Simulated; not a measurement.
## InGaP2: moving In off its site

InGaP2, R3m, a = 4.055 Å, c = 19.903 Å (as given, not relaxed at this level: -2.6 GPa, forces to 0.06 eV/Å). The structure is a Materials Project entry; whether it is the stable form wasn't checked. The program: PBEsol, PAW, 420 eV, Γ-centred 12×12×12 mesh on 4 atoms, Gaussian smearing 0.05 eV; no spin polarisation.

```
CELL_PARAMETERS angstrom
2.02737 1.17050 6.63434
-2.02737 1.17050 6.63434
0.00000 -2.34101 6.63434
ATOMIC_POSITIONS crystal
In 0.50025 0.50025 0.50025
Ga 0.00022 0.00022 0.00022
P 0.11958 0.11958 0.11958
P 0.62996 0.62996 0.62996
```

Atom 1 (In) moves by x along the unit vector (0.000, -0.928, -0.373), with its periodic images; all else is held. y is the free energy of the cell over the start, F the force along the path summed over the moved atoms.

```tsv
x (Å)	y (meV)	F (eV/Å)
-0.200	?	?
-0.100	36.3	0.70
0.000	0.0	-0.01
0.050	12.0	-0.48
0.150	115.8	-1.66
0.200	217.3	-2.41
```

**Question.** Fit y = c1 x + c2 x² + c3 x³ to the energies of the other rows, give the force constant, and predict energy and force of the missing row.

**Answer.** Least squares on the rows shown. y = 6.1693 x + 4258.8 x² + 5704.0 x³. The force constant is 2 c2 = 8.52 eV/Å², for the cell as given, at -2.6 GPa (for all images moving together, not for a lone atom). The force −dy/dx at the missing row is 1.01 eV/Å (computed 1.17). At x = -0.200 the fit asked for gives 123.5 meV. The run gave 131.6 meV, so the fit is 8.1 meV too low, 3.7 % of the span of the series, against an rms of 0.2 meV on the fitted rows. The row lies outside the fitted range. With a term in x⁴ added, a fit to the same known rows (none to spare) predicts 134.4 meV, so most of the miss is curvature that the known rows already hold.

The path runs along one of the In–P bonds, with positive x pushing In towards that phosphorus. The energy rises on both sides, so In shows no tendency to go off-centre along this line, but the well is clearly lopsided: 217.3 meV at 0.200 Å against 131.6 meV at -0.200 Å. The tetrahedral site has no inversion centre, which allows a cubic term. Its sign follows from the bonding: shortening a covalent, partly ionic In–P bond runs into steep Pauli repulsion between closed shells and bond density, while stretching it meets a softening attraction. The other three bonds change length in the opposite sense, but each by much less, so they offset little of this asymmetry. The same steep repulsion probably supplies the positive quartic curvature that the cubic fit misses. The force constant measures the stiffness of the In sublattice against a fixed Ga–P framework; it doesn't give a phonon frequency, since in a real zone-centre mode the light phosphorus atoms would carry much of the motion.

Time and hardware: 6 of the runs behind this (PBEsol single point; inputs of 4 atoms) took 10 s to 2 min of wall time each (median 94 s), on 1 to 2 threads of Intel Xeon 6975P-C (Granite Rapids) or Intel Xeon Platinum 8259CL (Skylake/Cascade Lake). Launch command of the longest: `dft run input.yaml --threads 1 --pin off --max-ram 2560MiB --backend cpu --events-out ev --progress --plain --runs-dir out`. The hosts were shared, so the times are rough. The program was a development build.
